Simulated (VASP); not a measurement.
# YRh (Pm-3m) in VASP: a series of runs, part 2 of 2

VASP 6.6.1.

**5. Single point, PBE**

Contents of INCAR:

```
  PREC = Accurate
  ENCUT = 400
  EDIFF = 0.001
  ISMEAR = 1
  SIGMA = 0.15
  LREAL = False
  LASPH = True
  NELM = 100
  ALGO = Normal
  ISIF = 2
  LWAVE = False
  LCHARG = False
  GGA = PE
  ADDGRID = False
```

Contents of KPOINTS:

```
Automatic mesh
0
Gamma
  12 12 12
```

Contents of POSCAR:

```
YRh
1.0
    3.4070000000      0.0000000000      0.0000000000
    0.0000000000      3.4070000000      0.0000000000
    0.0000000000      0.0000000000      3.4070000000
Rh Y
1 1
Direct
    0.0000000000      0.0000000000      0.0000000000
    0.5000000000      0.5000000000      0.5000000000
```

Potentials or basis: VASP PAW PBE potentials, release 64 (Rh, Y_sv).

Command:

```sh
$ cat potpaw_PBE.64/Rh/POTCAR potpaw_PBE.64/Y_sv/POTCAR > POTCAR
$ mpirun -np 1 vasp_std > vasp.out
```

OUTCAR:

```text
PREC = Accurate
   ENCUT = 400
   EDIFF = 0.001
   ISMEAR = 1
   LREAL = False
   LASPH = True
   NELM = 100
   ISIF = 2
   GGA = PE

 Found     84 irreducible k-points:

 Following reciprocal coordinates:
            Coordinates               Weight
  0.000000  0.000000  0.000000      1.000000
  0.083333  0.000000  0.000000      6.000000
  0.166667  0.000000  0.000000      6.000000
  0.250000  0.000000  0.000000      6.000000
  0.333333  0.000000  0.000000      6.000000
  0.416667  0.000000  0.000000      6.000000
   k-points           NKPTS =     84   k-points in BZ     NKDIM =     84   number of bands    NBANDS=     14
   number of dos      NEDOS =    301   number of ions     NIONS =      2
   total plane-waves  NPLWV =  13824
   dimension x,y,z NGX =    24 NGY =   24 NGZ =   24
   dimension x,y,z NGXF=    48 NGYF=   48 NGZF=   48
   ions per type =               1   1
   NGX,Y,Z   is equivalent  to a cutoff of  11.71, 11.71, 11.71 a.u.
   NGXF,Y,Z  is equivalent  to a cutoff of  23.42, 23.42, 23.42 a.u.
 SYSTEM =  unknown system
   PREC   = accura    normal or accurate (medium, high low for compatibility)
   ISTART =      0    job   : 0-new  1-cont  2-samecut
   ICHARG =      2    charge: 1-file 2-atom 10-const
   ISPIN  =      1    spin polarized calculation?
   LNONCOLLINEAR =      F non collinear calculations
   LSORBIT =      F    spin-orbit coupling
[... 71 lines left out ...]
     10       5.0213      2.00000
     11       8.9153     -0.00000
     12       8.9153     -0.00000
     13      12.6016      0.00000
     14      12.6016      0.00000
[... 71 lines left out ...]
      1     -35.4337      2.00000
      2     -15.8015      2.00000
      3     -15.2540      2.00000
      4     -15.2540      2.00000
      5       3.3166      2.00000
      6       3.7065      2.00000
      7       4.0887      2.00000
      8       4.8824      2.00000
      9       4.8824      2.00000
     10       5.3299      2.00000
     11       7.2347     -0.00000
     12       7.5129     -0.00000
     13       9.1734     -0.00000
     14       9.1734     -0.00000

 [... further k-points ...]

------------------------ aborting loop because EDIFF is reached ----------------------------------------

  FORCE on cell =-STRESS in cart. coord.  units (eV):
  Direction    XX          YY          ZZ          XY          YZ          ZX
  --------------------------------------------------------------------------------------
  -------------------------------------------------------------------------------------
  Total        0.3736364      0.3736364      0.3736364     -0.0000000      0.0000000     -0.0000000
  in kB       15.1371241     15.1371241     15.1371241     -0.0000000      0.0000000     -0.0000000
  external PRESSURE =      15.1371241 kB  Pullay stress =       0.0000000 kB

 VOLUME and BASIS-vectors are now :
 -----------------------------------------------------------------------------
  energy-cutoff  :      400.00
  volume of cell :       39.55
      direct lattice vectors                 reciprocal lattice vectors
     3.407000000  0.000000000  0.000000000     0.293513355  0.000000000  0.000000000
     0.000000000  3.407000000  0.000000000     0.000000000  0.293513355  0.000000000
     0.000000000  0.000000000  3.407000000     0.000000000  0.000000000  0.293513355

 POSITION                                       TOTAL-FORCE (eV/Angst)
 -----------------------------------------------------------------------------------
      0.00000      0.00000      0.00000         0.000000      0.000000      0.000000
      1.70350      1.70350      1.70350         0.000000      0.000000      0.000000
 -----------------------------------------------------------------------------------
    total drift:                                0.000000      0.000000     -0.000000

  FREE ENERGIE OF THE ION-ELECTRON SYSTEM (eV)
  ---------------------------------------------------
  free  energy   TOTEN  =       -15.3587555129 eV

  energy  without entropy=      -15.3569509832  energy(sigma->0) =      -15.35815400
```

OSZICAR:

```text
N       E                     dE             d eps       ncg     rms          rms(c)
DAV:   1     0.767343427015E+02    0.76734E+02   -0.85983E+03  2352   0.112E+03
DAV:   2    -0.118316607669E+02   -0.88566E+02   -0.85225E+02  2892   0.256E+02
DAV:   3    -0.157430017728E+02   -0.39113E+01   -0.38834E+01  3498   0.441E+01
DAV:   4    -0.158703330589E+02   -0.12733E+00   -0.12730E+00  2876   0.652E+00
DAV:   5    -0.158730345316E+02   -0.27015E-02   -0.27014E-02  3404   0.757E-01    0.350E+01
DAV:   6    -0.154568795325E+02    0.41615E+00   -0.57053E-01  2906   0.537E+00    0.239E+01
DAV:   7    -0.155154928924E+02   -0.58613E-01   -0.19811E+00  2502   0.115E+01    0.571E+00
DAV:   8    -0.153714124082E+02    0.14408E+00   -0.98046E-01  2836   0.671E+00    0.226E+00
DAV:   9    -0.153586148182E+02    0.12798E-01   -0.73093E-02  2560   0.201E+00    0.361E-01
DAV:  10    -0.153587555129E+02   -0.14069E-03   -0.39269E-03  2538   0.549E-01
   1 F= -.15358756E+02 E0= -.15358154E+02  d E =-.180453E-02
```

It took 33 s on 1 thread of Intel Xeon Platinum 8375C at 2.90GHz (Ice Lake), shared host; peak memory 0.17 GiB.

These settings aren't checked as converged: the numbers below hold their error.

Results:

| Item | Value |
| --- | --- |
| Free energy | -15.3588 eV |
| Pressure | 1.5 GPa |
| Band gap on the k mesh | none (metal or under the smearing width) |

**6. Single point, PBE**

INCAR: that of step 5 with these lines changed.

```diff
@@ -2,3 +2,3 @@
   ENCUT = 400
-  EDIFF = 0.001
+  EDIFF = 1E-4
   ISMEAR = 1
```

KPOINTS is that of step 5.

POSCAR is that of step 5.

Potentials or basis: VASP PAW PBE potentials, release 64 (Rh, Y_sv).

Command:

```sh
$ cat potpaw_PBE.64/Rh/POTCAR potpaw_PBE.64/Y_sv/POTCAR > POTCAR
$ mpirun -np 1 vasp_std > vasp.out
```

Wall time 31 s (1 thread of Intel Xeon Platinum 8375C at 2.90GHz (Ice Lake), shared host); peak memory 0.17 GiB.

These settings aren't checked as converged: the numbers below hold their error.

What came out:

```
Free energy            : -15.3586 eV
Pressure               : 2.5 GPa
Band gap on the k mesh : none (metal or under the smearing width)
```
